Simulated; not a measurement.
**VRu: checking dH/dP = V**

Computed with an electronic-structure code, DFT PBEsol, scalar-relativistic, plane waves, PAW. Run with 420 eV cutoff, 14×14×14 k-mesh, Gaussian smearing of 0.10 eV, collinear spin.

Reference structure (relaxed):

```xyz
2
Lattice="2.9712 0.0000 0.0000 0.0000 2.9712 0.0000 0.0000 0.0000 2.9712" Properties=species:S:1:pos:R:3 pbc="T T T"
V     1.4856    1.4856    1.4856
Ru    0.0000    0.0000    0.0000
```

Cell and atoms were relaxed at each target pressure within the start's symmetry (Pm-3m), at zero temperature; other phases can be more stable under pressure. H = E + PV with P the target; E is the free energy at the smearing used, whose derivative the pressure is, per atom and counted from zero pressure. The mesh named is that at zero pressure; some other pressures ran on another.

Starting moments were lost in some runs.

```csv
P (GPa),V (Å³/atom),E − E0 (meV),H − H0 (meV)
0,13.115,0.0,0.0
1,13.067,0.2,81.7
4,12.925,2.4,325.0
12,12.593,18.7,961.9
25,12.139,70.6,1964.7
50,11.450,229.2,3802.6
90,10.644,575.5,6554.7
```

Task: Thermodynamics gives dH/dP = V along a relaxed path. Integrate V over P by the trapezoid rule and compare with the computed enthalpies.

Result: With 1 eV/Å³ = 160.22 GPa, each step adds the mean volume times ΔP / 160.22:
| P (GPa) | ∫V dP (meV) | H − H0 (meV) | difference (meV) |
| --- | --- | --- | --- |
| 1 | 81.7 | 81.7 | 0.0 |
| 4 | 325.0 | 325.0 | 0.0 |
| 12 | 962.1 | 961.9 | 0.2 |
| 25 | 1965.5 | 1964.7 | 0.8 |
| 50 | 3805.9 | 3802.6 | 3.3 |
| 90 | 6564.0 | 6554.7 | 9.3 |

V(P) curves upward, so the trapezoid rule runs high; integrating a smooth curve through the same points (P as a polynomial of degree 4 in ln V) puts that excess at about 9.2 meV at 90 GPa, against the 9.3 meV found.

Task: At 90 GPa, how much of the enthalpy change is stored energy and how much is the PV term?

Result: E rises by 576 meV/atom and PV is 90 × 10.644 / 160.22 = 5979 meV/atom, so PV makes 91 % of ΔH. So between rival structures at high pressure a small difference in volume can outweigh the difference in energy: 1 % of this volume is worth 59.8 meV/atom at this pressure.

Task: What bulk modulus do the lowest pressures give?

Result: From the pressures that the runs reached, -1.01 GPa (13.165 Å³) and 0.99 GPa (13.067 Å³), B = −ΔP/Δln V = 2.00 / 0.0075 = 266 GPa, a mean over that range.

Cost: 8 of the runs behind this (inputs of 2 atoms) needed 19 to 65 s of wall time each (median 41 s), on one thread of Arm Neoverse V1. Of these: PBEsol cell relaxation, 65 s. Launch command: `dft run input.yaml --threads 1 --pin off --max-ram 2560MiB --backend cpu --events-out ev --progress --plain --runs-dir out`. The hosts were shared, and the program was a development build.
